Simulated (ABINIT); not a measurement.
# In2Au (Fm-3m) in ABINIT: reference runs

Reference runs on In2Au: the cell as given and a disturbed copy.

Program: ABINIT 10.8.3 (patched build). These are calculated values, not measurements. Logs are shortened: lines on timing, memory, paths and dates and some standing lists are left out, and cuts for length are marked. The log counts tension as positive stress, the text compression.

### Step 1. Starting point

It takes space group Fm-3m (No. 225, cubic). Conventional cell: a = 6.502 Å, b = 6.502 Å, c = 6.502 Å, α = 90.00°, β = 90.00°, γ = 90.00°. Au (site symmetry m-3m) has 8 In at 2.82 Å as nearest neighbours. In (site symmetry -43m) has 4 Au at 2.82 Å as nearest neighbours.

### Step 2. Single point, PBE

run.abi

```
# Pseudopotentials
pp_dirpath "./"
pseudos "Au.GGA_PBE-JTH.xml, In.GGA_PBE-JTH.xml"

# Structure
acell 3*1.0
rprim
     0.0000000000     6.1434996312     6.1434996312
     6.1434996312     0.0000000000     6.1434996312
     6.1434996312     6.1434996312     0.0000000000
ntypat 2
znucl 79 49
natom 3
typat 1 2 2
xred
     0.0000000000     0.0000000000     0.0000000000
     0.7500000000     0.7500000000     0.7500000000
     0.2500000000     0.2500000000     0.2500000000

# Plane-wave basis
ecut 598.650497 eV
pawecutdg 44.0
pawxcdev 0

# k points
kptopt 1
ngkpt 7 7 7
nshiftk 1
shiftk 0.0 0.0 0.0

# Exchange and correlation
ixc 11

# Bands and occupations
nband 23
occopt 3
tsmear 0.00183747

# SCF cycle
nstep 100
tolvrs 1.0e-9

# Output
iomode 3
prtwf 0
prteig 0
prtebands 0
enunit 1
prtden 1
prtvha 1
prtvclmb 1
prtpot 1
```

Potentials or basis: JTH PAW PBE v2.0.

Started as:

```console
> abinit run.abi > log 2>&1
```

run.abo:

```text
.Version 10.8.3 of ABINIT
 Symmetries : space group Fm -3 m (#225); Bravais cF (face-center cubic)
================================================================================
 Values of the parameters that define the memory need of the present run
     intxc =       0    ionmov =       0      iscf =      17    lmnmax =      18
     lnmax =       6     mgfft =      40  mpssoang =       3    mqgrid =    3001
     natom =       3  nloc_mem =       2    nspden =       1   nspinor =       1
    nsppol =       1      nsym =      48    n1xccc =       1    ntypat =       2
    occopt =       3   xclevel =       2
       mpw =        2301          nfft =       64000          nkpt =          20
 PAW method is used; the additional fine FFT grid is defined by:
   mgfftf=        54    nfftf =    157464
================================================================================
================================================================================

--------------------------------------------------------------------------------
------------- Echo of variables that govern the present computation ------------
--------------------------------------------------------------------------------
 -outvars: echo values of preprocessed input variables --------
            acell      1.0000000000E+00  1.0000000000E+00  1.0000000000E+00 Bohr
              amu      1.96966540E+02  1.14820000E+02
             ecut      2.20000000E+01 Hartree
           enunit           1
              ixc          11
         kptrlatt        7    0    0      0    7    0      0    0    7
          kptrlen      6.08175435E+01
            natom           3
            nband          23
            ngfft          40      40      40
          ngfftdg          54      54      54
             nkpt          20
            nstep         100
             nsym          48
           ntypat           2
           occopt           3
        pawecutdg      4.40000000E+01 Hartree
         pawxcdev           0
        prtebands           0
           prteig           0
           prtpot           1
         prtvclmb           1
           prtvha           1
            prtwf           0
            rprim      0.0000000000E+00  6.1434996312E+00  6.1434996312E+00
                       6.1434996312E+00  0.0000000000E+00  6.1434996312E+00
                       6.1434996312E+00  6.1434996312E+00  0.0000000000E+00
          spgroup         225
           tolvrs      1.00000000E-09
           tsmear      1.83747000E-03 Hartree
            typat      1  2  2
           useylm           1
           xangst      0.0000000000E+00  0.0000000000E+00  0.0000000000E+00
                       4.8764999967E+00  4.8764999967E+00  4.8764999967E+00
                       1.6254999989E+00  1.6254999989E+00  1.6254999989E+00
            xcart      0.0000000000E+00  0.0000000000E+00  0.0000000000E+00
                       9.2152494468E+00  9.2152494468E+00  9.2152494468E+00
                       3.0717498156E+00  3.0717498156E+00  3.0717498156E+00
             xred      0.0000000000E+00  0.0000000000E+00  0.0000000000E+00
                       7.5000000000E-01  7.5000000000E-01  7.5000000000E-01
[... 154 lines left out ...]
    2     -0.00000000000000     0.00000000000000    -0.00000000000000
    3      0.00000000000000    -0.00000000000000     0.00000000000000
 frms,max,avg= 1.9569784E-29 3.2871881E-29   0.000E+00  0.000E+00  0.000E+00 h/b

 cartesian forces (eV/Angstrom) at end:
    1      0.00000000000000    -0.00000000000000     0.00000000000000
    2     -0.00000000000000     0.00000000000000    -0.00000000000000
    3      0.00000000000000    -0.00000000000000     0.00000000000000
 frms,max,avg= 1.0063188E-27 1.6903401E-27   0.000E+00  0.000E+00  0.000E+00 e/A
 length scales=  1.000000000000  1.000000000000  1.000000000000 bohr
              =  0.529177210544  0.529177210544  0.529177210544 angstroms
 Fermi (or HOMO) energy (eV) =   6.51486   Average Vxc (eV)= -10.51305
 Eigenvalues (   eV  ) for nkpt=  20  k points:
 kpt#   1, nband= 23, wtk=  0.00292, kpt=  0.0000  0.0000  0.0000 (reduced coord)
  -8.47184   -8.47184   -8.31927   -8.31927   -8.31927   -8.04161   -8.04161   -8.04161
  -7.84138   -7.84138   -3.56129    0.79681    0.79681    0.79681    1.65372    1.65372
   6.80716    9.55287    9.55287    9.55307   10.23212   10.23212   10.23366
 prteigrs : prtvol=0 or 1, do not print more k-points.

--- !EnergyTerms
iteration_state     : {dtset: 1, }
comment             : Components of total free energy in Hartree
kinetic             :  3.67520396161797E+01
hartree             :  4.47246653363446E+01
xc                  : -1.81774887006215E+01
Ewald energy        : -1.19292299093868E+02
psp_core            :  6.90110272934458E+00
local_psp           : -1.26161290406522E+02
PAW spherical_terms :  2.49963483058827E+01
internal            : -1.50256922213259E+02
'-kT*entropy'       : -5.19183546588165E-04
total_energy        : -1.50257441396806E+02
total_energy_eV     : -4.08871327418133E+03
...

--- !EnergyTermsDC
iteration_state     : {dtset: 1, }
comment             : '"Double-counting" decomposition of free energy'
band_energy         : -4.94607098202342E+00
Ewald energy        : -1.19292299093868E+02
psp_core            :  6.90110272934458E+00
xc_dc               : -4.98185183841026E+01
PAW spherical_terms :  1.68988308923378E+01
internal            : -1.50256954838311E+02
'-kT*entropy'       : -5.19183546588165E-04
total_energy_dc     : -1.50257474021858E+02
total_energy_dc_eV  : -4.08871416195423E+03
...

--- !EnergyTermsWithPAWCore
iteration_state     : {dtset: 1, }
comment             : 'Components of total free energy, including PAW core contributions'
Total energy        : -3.07754571288325E+04
Total energy DC     : -3.07754571614575E+04
Total energy (eV)   : -8.37442850829290E+05
Total energy DC (eV): -8.37442851717063E+05
...

 Cartesian components of stress tensor (hartree/bohr^3)
  sigma(1 1)= -2.01064422E-04  sigma(3 2)=  0.00000000E+00
  sigma(2 2)= -2.01064422E-04  sigma(3 1)=  0.00000000E+00
  sigma(3 3)= -2.01064422E-04  sigma(2 1)=  0.00000000E+00

-Cartesian components of stress tensor (GPa)         [Pressure=  5.9155E+00 GPa]
- sigma(1 1)= -5.91551952E+00  sigma(3 2)=  0.00000000E+00
- sigma(2 2)= -5.91551952E+00  sigma(3 1)=  0.00000000E+00
- sigma(3 3)= -5.91551952E+00  sigma(2 1)=  0.00000000E+00

== END DATASET(S) ==============================================================
================================================================================

 -outvars: echo values of variables after computation  --------
            acell      1.0000000000E+00  1.0000000000E+00  1.0000000000E+00 Bohr
           etotal     -1.5025747402E+02
            fcart      4.5655390942E-30 -4.5655390942E-30  2.7393234565E-30
                      -1.4609725101E-29  2.5567018927E-29 -3.2871881478E-29
                       1.0044186007E-29 -2.1001479833E-29  3.0132558021E-29
            rprim      0.0000000000E+00  6.1434996312E+00  6.1434996312E+00
                       6.1434996312E+00  0.0000000000E+00  6.1434996312E+00
                       6.1434996312E+00  6.1434996312E+00  0.0000000000E+00
           strten     -2.0106442169E-04 -2.0106442169E-04 -2.0106442169E-04
                       0.0000000000E+00  0.0000000000E+00  0.0000000000E+00
           xangst      0.0000000000E+00  0.0000000000E+00  0.0000000000E+00
                       4.8764999967E+00  4.8764999967E+00  4.8764999967E+00
                       1.6254999989E+00  1.6254999989E+00  1.6254999989E+00
             xred      0.0000000000E+00  0.0000000000E+00  0.0000000000E+00
                       7.5000000000E-01  7.5000000000E-01  7.5000000000E-01
                       2.5000000000E-01  2.5000000000E-01  2.5000000000E-01
 Calculation completed.
```

Wall time 2.5 min (1 thread of AMD EPYC, shared host); peak memory 0.17 GiB.

Results:

| Quantity | Value |
| --- | --- |
| Free energy | -4088.7142 eV |
| Pressure | 5.9 GPa |
| Band gap on the k mesh | none (metal or under the smearing width) |
| Valence electrons inside the program's atomic spheres | Au 9.61; In 11.19 |

The run has no spin-orbit coupling, so splittings on Au are missing.

### Step 3. Single point, PBE (atoms moved at random, drawn with an rms of 0.05 Å)

run.abi

```
pp_dirpath "./"
pseudos "Au.GGA_PBE-JTH.xml, In.GGA_PBE-JTH.xml"

acell 3*1.0
rprim
     0.0000000000     6.1434996312     6.1434996312
     6.1434996312     0.0000000000     6.1434996312
     6.1434996312     6.1434996312     0.0000000000
ntypat 2
znucl 79 49
natom 3
typat 1 2 2
xred
     0.0038910000     0.0009070000     0.0052310000
     0.7458640000     0.7669230000     0.7428080000
     0.2472910000     0.2496020000     0.2384350000
chkprim 0
chksymtnons 0
tolsym 1.0e-6

ecut 598.650497 eV
pawecutdg 44.0
pawxcdev 0

kptopt 1
ngkpt 7 7 7
nshiftk 1
shiftk 0.0 0.0 0.0

ixc 11

nband 23
occopt 3
tsmear 0.05 eV

nstep 100
tolvrs 1.0e-9

iomode 3
prtwf 0
prteig 0
prtebands 0
enunit 1
prtden 1
prtvha 1
prtvclmb 1
prtpot 1
```

Potentials or basis: JTH PAW PBE v2.0.

Started as:

```console
> abinit run.abi > log 2>&1
```

run.abo:

```text
.Version 10.8.3 of ABINIT
 Symmetries : space group P1 (#  1); Bravais aP (primitive triclinic)
================================================================================
 Values of the parameters that define the memory need of the present run
     intxc =       0    ionmov =       0      iscf =      17    lmnmax =      18
     lnmax =       6     mgfft =      40  mpssoang =       3    mqgrid =    3001
     natom =       3  nloc_mem =       2    nspden =       1   nspinor =       1
    nsppol =       1      nsym =       1    n1xccc =       1    ntypat =       2
    occopt =       3   xclevel =       2
       mpw =        2301          nfft =       64000          nkpt =         172
 PAW method is used; the additional fine FFT grid is defined by:
   mgfftf=        54    nfftf =    157464
================================================================================
================================================================================

[... 276 lines left out ...]
================================================================================

 -outvars: echo values of variables after computation  --------
            acell      1.0000000000E+00  1.0000000000E+00  1.0000000000E+00 Bohr
           etotal     -1.5025623758E+02
            fcart     -4.0285803203E-03 -9.6627096633E-03 -1.4344655439E-03
                      -2.4512369509E-03  3.8909117832E-03 -3.1163892348E-03
                       6.4798172712E-03  5.7717978801E-03  4.5508547786E-03
            rprim      0.0000000000E+00  6.1434996312E+00  6.1434996312E+00
                       6.1434996312E+00  0.0000000000E+00  6.1434996312E+00
                       6.1434996312E+00  6.1434996312E+00  0.0000000000E+00
           strten     -2.1496168603E-04 -2.0677892583E-04 -2.1466588960E-04
                      -3.4078106077E-05 -5.8204706855E-06 -2.8956409987E-05
           xangst      1.9954637987E-02  2.9655621980E-02  1.5598297990E-02
                       4.9081354777E+00  4.8396726687E+00  4.9180705337E+00
                       1.5866082859E+00  1.5790952249E+00  1.6153991419E+00
             xred      3.8910000000E-03  9.0700000000E-04  5.2310000000E-03
                       7.4586400000E-01  7.6692300000E-01  7.4280800000E-01
                       2.4729100000E-01  2.4960200000E-01  2.3843500000E-01
 Calculation completed.
```

Wall time 20 min (1 thread of AMD EPYC, shared host); peak memory 0.39 GiB.

Results:

| Item | Value |
| --- | --- |
| Free energy | -4088.6805 eV |
| Pressure | 6.2 GPa |
| Largest force | 0.543 eV/Å |
| Band gap on the k mesh | none (metal or under the smearing width) |
| Valence electrons inside the program's atomic spheres | Au 9.61; In 11.19 |

Forces in eV/Å, atoms in the order of the input:
```
Au  -0.207 -0.497 -0.074
In  -0.126  0.200 -0.160
In   0.333  0.297  0.234
```

Levels at points of the mesh, in eV from the Fermi level:
```csv
k point,band 17,band 18,band 19,band 20,band 21,band 22
"(0.00, 0.00, 0.00)",0.30,2.98,2.99,3.05,3.58,3.77
```

The run has no spin-orbit coupling, so splittings on Au are missing.
